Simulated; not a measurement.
# SrCrO3 (Pm-3m): equation of state

One table from this session's results is given with a row withheld; the runs are named, their logs left out.

Computed with an electronic-structure code (DFT PBE, scalar-relativistic, plane waves, PAW, unless a step's input says otherwise).

Spin polarisation is switched off on purpose; where the compound carries moments, volume, stiffness and gap are then not the real material's.

### The system as given

It takes space group Pm-3m (No. 221, cubic). Conventional cell: a = 3.814 Å, b = 3.814 Å, c = 3.814 Å, α = 90.00°, β = 90.00°, γ = 90.00°. Sr (site symmetry m-3m) is surrounded by 12 O at 2.70 Å. Cr (site symmetry m-3m) has 6 O at 1.91 Å as nearest neighbours. Around O (site symmetry 4/mmm) lie 2 Cr at 1.91 Å and 4 Sr at 2.70 Å.

Coordinates:

```cif
data_structure
_symmetry_space_group_name_H-M 'Pm-3m'
_symmetry_Int_Tables_number 221
_cell_length_a 3.8144
_cell_length_b 3.8144
_cell_length_c 3.8144
_cell_angle_alpha 90.000
_cell_angle_beta 90.000
_cell_angle_gamma 90.000
_cell_volume 55.50
loop_
_atom_site_label
_atom_site_type_symbol
_atom_site_symmetry_multiplicity
_atom_site_Wyckoff_symbol
_atom_site_fract_x
_atom_site_fract_y
_atom_site_fract_z
_atom_site_occupancy
Sr1 Sr 1 b 0.50000 0.50000 0.50000 1
Cr1 Cr 1 a 0.00000 0.00000 0.00000 1
O1 O 3 d 0.50000 0.00000 0.00000 1
```

This cell comes from an earlier session at PBE: 11.100 Å³/atom at 0.00 GPa, on a 8×8×8 mesh.

Volume factors to run: 0.980, 1.020, 0.960, 1.040.

The first run:

Input file input.yaml:

```yaml
crystal:
  lattice:
    - [3.7888108357, 0.0, 0.0]
    - [0.0, 3.7888108357, 0.0]
    - [0.0, 0.0, 3.7888108357]
  atoms:
    - { symbol: Sr, position: [0.5, 0.5, 0.5] }
    - { symbol: Cr, position: [0.0, 0.0, 0.0] }
    - { symbol: O, position: [0.5, 0.0, 0.0] }
    - { symbol: O, position: [0.0, 0.5, 0.0] }
    - { symbol: O, position: [0.0, 0.0, 0.5] }
basis:
  ecutwfc: 420
  ecutrho_ratio: 4
kpoints:
  mp_grid: { grid: [8, 8, 8] }
hamiltonian:
  xc: pbe
scf:
  occupations: { method: gaussian, width: 0.05 }
output:
  forces: true
  stress: true
  eigenvalues: true
```

On the command line:

```console
> dft run input.yaml --threads 2 --pin off --max-ram 5120MiB --backend cpu --events-out ev --progress --plain --runs-dir out
```

Steps of the session up to this table: Scaling the volume by 0.980; At 1.020 of the relaxed volume; Scaling the volume by 0.960; Volume × 1.040.

One of the session's tables, all rows but one given; the rest of the session is left out.

It belongs to the step «Energy and pressure against volume». 

| volume (Å³/atom) | energy (meV/atom) | pressure (GPa) |
| --- | --- | --- |
| 10.656 | 10.96 | 8.23 |
| 10.878 | ? | ? |
| 11.100 | 0.00 | 0.00 |
| 11.322 | 2.44 | -3.49 |
| 11.544 | 9.45 | -6.62 |

**Question.** Estimate the row for volume (Å³/atom) = 10.878.

Worked estimate for «energy (meV/atom)». A straight line through the neighbours (10.656, 10.96) and (11.100, 0.00) gives 10.96 + (0.00 − 10.96) × (10.878 − 10.656) / (11.100 − 10.656) = 5.48; a parabola fitted to 3 rows on both sides gives 2.84.

**Answer.** energy (meV/atom): 2.58; pressure (GPa): 3.89. In «energy (meV/atom)» the line misses by +2.90 and the parabola by +0.26.

Run times: 5 of the runs behind this (inputs of 5 atoms) took 1.5 to 40 s of wall time each (median 1.7 s), on 2 threads of Intel Xeon Platinum 8259CL (Skylake/Cascade Lake). The hosts were shared, so the times are rough. The program was a development build.
